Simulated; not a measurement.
# Sr2Bi (I4/mmm): reference runs

Reference runs on Sr2Bi: the cell as given and a disturbed copy.

Everything below comes from runs of the program. Logs are shortened: lines on timing, memory, paths and dates and some standing lists are left out, and cuts for length are marked.

### Step 1. Starting point

It takes space group I4/mmm (No. 139, tetragonal). The conventional cell has a = 5.010 Å, b = 5.010 Å, c = 17.680 Å, α = 90.00°, β = 90.00°, γ = 90.00°. Bi (site symmetry 4mm) is surrounded by 9 Sr at 3.38 to 3.59 Å. Sr (site symmetry 4mm) is surrounded by 5 Bi at 3.38 to 3.59 Å. Sr (site symmetry mmm) is surrounded by 4 Bi at 3.50 Å and 8 Sr at 3.54 to 3.93 Å.

### Step 2. Single point, PBE

File input.yaml:

```yaml
crystal:
  lattice:
    - [-2.505, 2.505, 8.84]
    - [2.505, -2.505, 8.84]
    - [2.505, 2.505, -8.84]
  atoms:
    - { symbol: Bi, position: [0.862, 0.862, 0.0] }
    - { symbol: Bi, position: [0.138, 0.138, 0.0] }
    - { symbol: Sr, position: [0.671, 0.671, 0.0] }
    - { symbol: Sr, position: [0.329, 0.329, 0.0] }
    - { symbol: Sr, position: [0.0, 0.5, 0.5] }
    - { symbol: Sr, position: [0.5, 0.0, 0.5] }
hamiltonian:
  xc: pbe
  pseudopotentials: { kind: paw }
kpoints:
  mp_grid: { grid: [8, 8, 8] }
scf:
  occupations: { method: fermi_dirac, width: 0.05 }
output:
  forces: true
  stress: true
  eigenvalues: true
```

Potentials or basis: built-in PAW.

On the command line:

```console
dft run input.yaml --threads 2 --pin off --max-ram 5120MiB --backend cpu --events-out ev --progress --plain --runs-dir out
```

Log:

```text
Warning: RAYON_NUM_THREADS=2 ignored (pool sized by the plan → 2); use --threads N
basis.fft_grid_basis auto: the FFT boxes are laid along the combinations [[1, 0, 1], [0, 1, 1], [0, 0, 1]] of the cell's own vectors, 5.010, 5.010 and 9.523 Å long. The dense box has 36×36×64 points. Along the cell's own vectors, as sized, it would have 64×64×64, 3.16 times as many. Of the 16 symmetry operations that the crystal satisfies within crystal.symmetry.tolerance (time reversal apart; of a slab, those that keep its plane) the dense box along the cell's own vectors carries 16, and the one as laid loses 12 of those. basis.fft_grid_basis: typed keeps the cell's own vectors: state it where this run's energies or levels are differenced outside the engine with another run's, or held beside a run that keeps those vectors.
Engine: dft, aarch64-unknown-linux-gnu
Pseudopotentials: kind: paw
Pseudopotential: Bi, paw, valence charge 15, recommended cutoff 420 eV (normal), Bi.paw
Pseudopotential: Sr, paw, valence charge 10, recommended cutoff 420 eV (normal), Sr.paw
Functional definition: PBE
  parameter kappa = 0.804
  parameter beta = 0.06672455060314922
  exchange = pbe_x(kappa = kappa, mu = beta*pi^2/3)
  correlation = pbe_c(beta = beta)
Crystal: 6 atoms, lattice volume = 221.885 Å³
Basis set: ecut = 420 eV, 4321 PW (Γ), FFT grids on a1+a3, a2+a3, a3, exchange–correlation on 72×72×128 points (8 copies of the dense FFT grid, shifted against one another)
Bands: 42, of which v1, the nominal top of the filled ones, is band 35 counted from 1 (34 counted from 0)
Symmetry: 16 space group operations
Space group: I4/mmm (ITA 139), of the structure as read, at distance tolerance 6.1e-5 Å
k-points: 59 of 512
Non-local potential: Bi, projectors of the file, l = 0: 2, l = 1: 2, l = 2: 2, l = 3: 2
Non-local potential: Sr, projectors of the file, l = 0: 3, l = 1: 2, l = 2: 2
PAW form: soft (Blöchl's): semilocal exchange-correlation on the pseudo side does not see the compensation charge
PAW one-centre angular grid: Bi, 590 points (default); XC on 64 Gauss nodes
PAW one-centre angular grid: Sr, 110 points (default); XC on 64 Gauss nodes
Initial density: superposition of atomic densities (neutral atoms: chi_scale 0, normalization atom), corrected by the library's trained network
Initial wavefunctions: pseudopotential atomic-orbital guess
Functional: x = pbe(κ = 0.804, μ = 0.2195149727645171), c = pbe(β = 0.06672455060314922)
SCF iter   1: F=—  HF=-38974.449361 eV  |F-HF|=—  |Δ(HF+E_count)|=         —  Δρ=1.29e-3  dr2=8.40e-3  ethr=1.77e-3  ⟨swp⟩=13.0  Hψ=14121  notcnv=0
preconditioner: auto → Kerker (q_TF=auto, 2.251 Å⁻¹)  [metal: Δε(μ)=0.056 eV  Ē_g=5.267 eV  σ=0.050 eV  W_gap=0.25  n_scr=42 (ndim 8)  ℏωp=10.6 eV  f_vac=0.000  D(μ)=1.65/eV (n_scr^D=2)]
SCF iter   2: F=—  HF=-38974.449470 eV  |F-HF|=—  |Δ(HF+E_count)|=   1.09e-4  Δρ=8.73e-4  dr2=4.24e-3  ethr=1.20e-5  ⟨swp⟩=3.0  Hψ=5325  notcnv=0  defer=1
SCF iter   3: F=—  HF=-38974.449105 eV  |F-HF|=—  |Δ(HF+E_count)|=   3.65e-4  Δρ=3.10e-4  dr2=5.15e-4  ethr=6.05e-6  ⟨swp⟩=2.0  Hψ=4303  notcnv=0  defer=1
SCF iter   4: F=—  HF=-38974.449041 eV  |F-HF|=—  |Δ(HF+E_count)|=   6.35e-5  Δρ=1.63e-4  dr2=2.40e-4  ethr=7.36e-7  ⟨swp⟩=2.2  Hψ=4232  notcnv=0  defer=1
SCF iter   5: F=—  HF=-38974.449026 eV  |F-HF|=—  |Δ(HF+E_count)|=   1.48e-5  Δρ=7.62e-5  dr2=5.16e-5  ethr=3.42e-7  ⟨swp⟩=1.9  Hψ=2598  notcnv=0  defer=1
SCF iter   6: F=—  HF=-38974.449221 eV  |F-HF|=—  |Δ(HF+E_count)|=   1.95e-4  Δρ=1.66e-5  dr2=1.56e-6  ethr=7.37e-8  ⟨swp⟩=2.0  Hψ=2890  notcnv=0  defer=1
SCF iter   7: F=-38974.449221 eV  HF=-38974.449221 eV  |F-HF|=1.31e-8  |Δ(HF+E_count)|=   2.37e-7  Δρ=4.99e-6  dr2=6.84e-8  ethr=1.43e-10  ⟨swp⟩=7.6  Hψ=14528  notcnv=0
SCF 1 converged in 7 iterations: F = -38974.449221 eV  dr2 = 6.84e-8
SCF converged after 7 iterations
Free energy (F): -38974.449221 eV
Harris-Foulkes:  -38974.449221 eV  (|F-HF|=1.31e-8)
Internal energy: -38974.435284 eV  (E = F + TS)
E sigma→0 (E₀):  -38974.442252 eV
Entropy (-TS):   -0.013938 eV (-2.323 meV/atom)
Fermi energy:    8.675020 eV
--- Per-component energies (eV) ---
  E_band       = -629.523316
  E_kinetic    = 1589.909150
  E_local      = -6047.273516  (includes V_loc(G=0)·N_el)
  E_nonlocal   = 1923.229570
  E_hartree    = 1788.550572
  E_xc         = -994.863226
  E_vxc        = -936.143953  (∫ρ·V_xc dr)
  E_paw        = -32106.883747  (= ΣΔE_a)
  E_vpaw       = -736.348337  (= ΣTr[D̂ρ^β])
  E_aug_tail   = -0.000886  (compensation charges beyond the density's cutoff)
  E_ewald      = -5127.103201
  E_smearing   = -0.013938  (= −TS)
  E_closure    = -0.000000  (closes the sum)
  Σ components = -38974.449221   (vs F -38974.449221, Δ=0.00e0)
--- Forces (eV/Å), atoms counted from 1 ---
  atom   1  Bi     0.00000000     0.00000000     0.07395575
  atom   2  Bi     0.00000000     0.00000000    -0.07395575
  atom   3  Sr     0.00000000     0.00000000     0.38060864
  atom   4  Sr    -0.00000000     0.00000000    -0.38060864
  atom   5  Sr    -0.00000000     0.00000000     0.00000000
  atom   6  Sr    -0.00000000     0.00000000     0.00000000
  max |Σ_I F_I| component: 1.67e-16 eV/Å
--- Stress (GPa, compression-positive) ---
        2.105587       0.000000       0.000000
        0.000000       2.105587       0.000000
        0.000000       0.000000       2.533931
  P = ⅓ Tr σ = 2.2484 GPa (22.484 kbar)
--- Band table (eV; the first three rows and the last of 59) ---
  k-point 0: bands = ["-27.5802", "-27.5747", "-27.3513", "-27.2511", "-13.4782", "-13.4724", "-13.4707", "-13.4704", "-13.4704", "-13.4703", "-13.4682", "-13.4682", "-13.4645", "-13.4619", "-9.6787", "-9.6745", "-9.6745", "-9.6194", "-9.6048", "-9.6048", "-9.5451", "-9.5451", "-9.3595", "-9.2707", "-9.1198", "-9.1198", "-1.9998", "-1.6394", "5.1665", "6.8540", "7.1439", "7.1439", "7.3727", "7.7307", "7.7307", "9.2010", "9.3743", "9.4743", "9.5037", "9.7918", "10.0181", "10.0181"]
  k-point 1: bands = ["-27.5795", "-27.5749", "-27.3440", "-27.2584", "-13.4783", "-13.4729", "-13.4718", "-13.4712", "-13.4699", "-13.4699", "-13.4688", "-13.4683", "-13.4635", "-13.4613", "-9.7018", "-9.6815", "-9.6229", "-9.6127", "-9.6045", "-9.5888", "-9.5579", "-9.5189", "-9.3562", "-9.2776", "-9.2123", "-9.1116", "-1.9173", "-1.6199", "5.3538", "6.4865", "6.7386", "6.9757", "7.2562", "7.2606", "7.7197", "9.3602", "9.5679", "9.6675", "9.8272", "10.1579", "10.2633", "10.3480"]
  k-point 2: bands = ["-27.5780", "-27.5753", "-27.3262", "-27.2760", "-13.4780", "-13.4741", "-13.4731", "-13.4714", "-13.4700", "-13.4690", "-13.4688", "-13.4688", "-13.4610", "-13.4600", "-9.7453", "-9.6740", "-9.6326", "-9.6131", "-9.5896", "-9.5861", "-9.5705", "-9.4074", "-9.3600", "-9.3429", "-9.2934", "-9.0907", "-1.7440", "-1.6045", "5.8196", "5.9369", "6.3213", "6.5910", "6.6971", "7.0533", "8.1000", "9.3260", "9.5679", "9.7495", "9.9018", "10.8723", "10.9707", "11.1808"]
  k-point 58: bands = ["-27.5792", "-27.5757", "-27.3513", "-27.2511", "-13.4757", "-13.4749", "-13.4718", "-13.4718", "-13.4706", "-13.4703", "-13.4668", "-13.4668", "-13.4643", "-13.4621", "-9.6899", "-9.6851", "-9.6851", "-9.5890", "-9.5747", "-9.5747", "-9.5642", "-9.5642", "-9.3806", "-9.2707", "-9.1201", "-9.1201", "-1.8596", "-1.7825", "5.3542", "6.4542", "7.1447", "7.1447", "7.3022", "7.6644", "7.6644", "8.7944", "9.5252", "9.6171", "9.7058", "10.2708", "10.6024", "10.6024"]
```

Wall time 12 s (2 threads of Arm Neoverse V2, shared host); peak memory 0.69 GiB.

Results:

```
Free energy            : -38974.4492 eV
Pressure               : 2.2 GPa
Largest force          : 0.381 eV/Å
Band gap on the k mesh : none (metal or under the smearing width)
```

Forces in eV/Å, atoms in the order of the input:
```
Bi   0.000  0.000  0.074
Bi   0.000  0.000 -0.074
Sr   0.000  0.000  0.381
Sr   0.000  0.000 -0.381
Sr   0.000  0.000  0.000
Sr   0.000  0.000  0.000
```

Caveat: spin-orbit coupling is left out, which moves the levels of the heavy elements.

### Step 3. Single point, PBE (atoms moved at random, drawn with an rms of 0.05 Å)

File input.yaml:

```yaml
crystal:
  lattice:
    - [-2.505, 2.505, 8.84]
    - [2.505, -2.505, 8.84]
    - [2.505, 2.505, -8.84]
  atoms:
    - { symbol: Bi, position: [0.860832, 0.86816, -0.000339] }
    - { symbol: Bi, position: [0.126662, 0.130973, -0.015366] }
    - { symbol: Sr, position: [0.66489, 0.669931, -0.002251] }
    - { symbol: Sr, position: [0.329584, 0.332864, 0.001391] }
    - { symbol: Sr, position: [-0.00771, 0.496794, 0.489824] }
    - { symbol: Sr, position: [0.51138, -0.000129, 0.512425] }
hamiltonian:
  xc: pbe
  pseudopotentials: { kind: paw }
kpoints:
  mp_grid: { grid: [8, 8, 8] }
scf:
  occupations: { method: fermi_dirac, width: 0.05 }
output:
  forces: true
  stress: true
  eigenvalues: true
```

Potentials or basis: built-in PAW.

On the command line:

```console
dft run input.yaml --threads 2 --pin off --max-ram 5120MiB --backend cpu --events-out ev --progress --plain --runs-dir out
```

Log:

```text
Warning: RAYON_NUM_THREADS=2 ignored (pool sized by the plan → 2); use --threads N
basis.fft_grid_basis auto: the FFT boxes are laid along the combinations [[1, 0, 1], [0, 1, 1], [0, 0, 1]] of the cell's own vectors, 5.010, 5.010 and 9.523 Å long. The dense box has 36×36×64 points. Along the cell's own vectors, as sized, it would have 64×64×64, 3.16 times as many. basis.fft_grid_basis: typed keeps the cell's own vectors: state it where this run's energies or levels are differenced outside the engine with another run's, or held beside a run that keeps those vectors.
[... 9 set-up lines as earlier in the session ...]
Crystal: 6 atoms, lattice volume = 221.885 Å³
Basis set: ecut = 420 eV, 4321 PW (Γ), FFT grids on a1+a3, a2+a3, a3, exchange–correlation on 72×72×128 points (8 copies of the dense FFT grid, shifted against one another)
Bands: 42, of which v1, the nominal top of the filled ones, is band 35 counted from 1 (34 counted from 0)
Symmetry: 1 space group operations
Space group: P1 (ITA 1), of the structure as read, at distance tolerance 6.1e-5 Å
k-points: 260 of 512 (time reversal used)
[... 8 set-up lines as earlier in the session ...]
SCF iter   1: F=—  HF=-38974.392104 eV  |F-HF|=—  |Δ(HF+E_count)|=         —  Δρ=1.32e-3  dr2=8.22e-3  ethr=1.77e-3  ⟨swp⟩=13.0  Hψ=63708  notcnv=0
preconditioner: auto → Kerker (q_TF=auto, 2.251 Å⁻¹)  [metal: Δε(μ)=0.019 eV  Ē_g=5.194 eV  σ=0.050 eV  W_gap=0.09  n_scr=42 (ndim 8)  ℏωp=10.5 eV  f_vac=0.000  D(μ)=1.69/eV (n_scr^D=2)]
SCF iter   2: F=—  HF=-38974.391450 eV  |F-HF|=—  |Δ(HF+E_count)|=   6.54e-4  Δρ=8.81e-4  dr2=3.97e-3  ethr=1.17e-5  ⟨swp⟩=2.9  Hψ=23324  notcnv=0  defer=2
SCF iter   3: F=—  HF=-38974.391163 eV  |F-HF|=—  |Δ(HF+E_count)|=   2.87e-4  Δρ=2.85e-4  dr2=4.86e-4  ethr=5.67e-6  ⟨swp⟩=2.0  Hψ=18963  notcnv=0  defer=2
SCF iter   4: F=—  HF=-38974.391111 eV  |F-HF|=—  |Δ(HF+E_count)|=   5.17e-5  Δρ=1.32e-4  dr2=1.95e-4  ethr=6.95e-7  ⟨swp⟩=2.4  Hψ=18793  notcnv=0  defer=2
SCF iter   5: F=—  HF=-38974.391099 eV  |F-HF|=—  |Δ(HF+E_count)|=   1.23e-5  Δρ=6.09e-5  dr2=3.65e-5  ethr=2.79e-7  ⟨swp⟩=2.0  Hψ=11569  notcnv=0  defer=2
SCF iter   6: F=—  HF=-38974.391298 eV  |F-HF|=—  |Δ(HF+E_count)|=   2.00e-4  Δρ=1.21e-5  dr2=8.54e-7  ethr=5.22e-8  ⟨swp⟩=2.2  Hψ=14297  notcnv=0  defer=2
SCF iter   7: F=-38974.391298 eV  HF=-38974.391298 eV  |F-HF|=1.19e-8  |Δ(HF+E_count)|=   2.82e-7  Δρ=4.69e-6  dr2=7.59e-8  ethr=1.43e-10  ⟨swp⟩=7.6  Hψ=59016  notcnv=0
SCF 1 converged in 7 iterations: F = -38974.391298 eV  dr2 = 7.59e-8
SCF converged after 7 iterations
Free energy (F): -38974.391298 eV
Harris-Foulkes:  -38974.391298 eV  (|F-HF|=1.19e-8)
Internal energy: -38974.377114 eV  (E = F + TS)
E sigma→0 (E₀):  -38974.384206 eV
Entropy (-TS):   -0.014185 eV (-2.364 meV/atom)
Fermi energy:    8.682539 eV
--- Per-component energies (eV) ---
  E_band       = -629.523393
  E_kinetic    = 1590.282896
  E_local      = -6077.548948  (includes V_loc(G=0)·N_el)
  E_nonlocal   = 1923.234919
  E_hartree    = 1803.586671
  E_xc         = -994.996745
  E_vxc        = -936.327473  (∫ρ·V_xc dr)
  E_paw        = -32106.890694  (= ΣΔE_a)
  E_vpaw       = -736.343048  (= ΣTr[D̂ρ^β])
  E_aug_tail   = -0.000884  (compensation charges beyond the density's cutoff)
  E_ewald      = -5112.044329
  E_smearing   = -0.014185  (= −TS)
  E_closure    = 0.000000  (closes the sum)
  Σ components = -38974.391298   (vs F -38974.391298, Δ=0.00e0)
--- Forces (eV/Å), atoms counted from 1 ---
  atom   1  Bi    -0.04910187     0.08704657    -0.22051878
  atom   2  Bi     0.06945540     0.14191004     0.09595417
  atom   3  Sr    -0.03968881    -0.05490054     0.57065188
  atom   4  Sr     0.00256469    -0.04991326    -0.51907116
  atom   5  Sr     0.04941146     0.24396906     0.03688818
  atom   6  Sr    -0.03264481    -0.36808549     0.03610301
  max |Σ_I F_I| component: 2.64e-5 eV/Å
--- Stress (GPa, compression-positive) ---
        2.240397       0.012213       0.079246
        0.012213       2.253464       0.042435
        0.079246       0.042435       2.668163
  P = ⅓ Tr σ = 2.3873 GPa (23.873 kbar)
--- Band table (eV; the first three rows and the last of 260) ---
  k-point 0: bands = ["-27.6168", "-27.6110", "-27.3086", "-27.2053", "-13.4786", "-13.4777", "-13.4765", "-13.4759", "-13.4720", "-13.4698", "-13.4690", "-13.4663", "-13.4655", "-13.4613", "-9.7006", "-9.6724", "-9.6688", "-9.6500", "-9.6376", "-9.6374", "-9.5523", "-9.5479", "-9.3393", "-9.2332", "-9.0791", "-9.0747", "-2.0086", "-1.6396", "5.1623", "6.8430", "7.1072", "7.1123", "7.4418", "7.7176", "7.7231", "9.2195", "9.3992", "9.4266", "9.5063", "9.8177", "10.0267", "10.0417"]
  k-point 1: bands = ["-27.6162", "-27.6111", "-27.3013", "-27.2127", "-13.4789", "-13.4787", "-13.4763", "-13.4756", "-13.4714", "-13.4708", "-13.4690", "-13.4663", "-13.4656", "-13.4606", "-9.7048", "-9.7019", "-9.6465", "-9.6417", "-9.6281", "-9.6226", "-9.5641", "-9.5045", "-9.3337", "-9.2404", "-9.1661", "-9.0693", "-1.9250", "-1.6210", "5.3499", "6.4780", "6.7165", "6.9568", "7.2395", "7.3170", "7.7142", "9.3588", "9.5760", "9.6762", "9.8445", "10.1151", "10.2787", "10.3753"]
  k-point 2: bands = ["-27.6151", "-27.6111", "-27.2834", "-27.2303", "-13.4800", "-13.4787", "-13.4763", "-13.4753", "-13.4720", "-13.4697", "-13.4687", "-13.4661", "-13.4656", "-13.4589", "-9.7416", "-9.7001", "-9.6640", "-9.6279", "-9.6243", "-9.6072", "-9.6034", "-9.4049", "-9.3157", "-9.2890", "-9.2573", "-9.0477", "-1.7491", "-1.6081", "5.8184", "5.9251", "6.3185", "6.5685", "6.6997", "7.0847", "8.1068", "9.3302", "9.5658", "9.7321", "9.9226", "10.8419", "10.9921", "11.1863"]
  k-point 259: bands = ["-27.6161", "-27.6116", "-27.3086", "-27.2053", "-13.4784", "-13.4775", "-13.4768", "-13.4759", "-13.4720", "-13.4704", "-13.4691", "-13.4660", "-13.4652", "-13.4614", "-9.7140", "-9.6887", "-9.6859", "-9.6210", "-9.6115", "-9.6112", "-9.5620", "-9.5567", "-9.3565", "-9.2332", "-9.0793", "-9.0750", "-1.8820", "-1.7698", "5.3796", "6.4522", "7.1077", "7.1206", "7.2674", "7.6575", "7.6609", "8.7951", "9.5278", "9.6683", "9.7447", "10.2206", "10.6074", "10.6093"]
```

Run time: 86 s. Hardware: 2 threads of Arm Neoverse V2, shared host; peak memory 1.6 GiB.

What came out:

```yaml
Free_energy: -38974.3913 eV
Pressure: 2.4 GPa
Largest_force: 0.575 eV/Å
Band_gap_on_the_k_mesh: none (metal or under the smearing width)
```

Forces in eV/Å, atoms in the order of the input:
```
Bi  -0.049  0.087 -0.221
Bi   0.069  0.142  0.096
Sr  -0.040 -0.055  0.571
Sr   0.003 -0.050 -0.519
Sr   0.049  0.244  0.037
Sr  -0.033 -0.368  0.036
```

Caveat: spin-orbit coupling is left out, which moves the levels of the heavy elements.
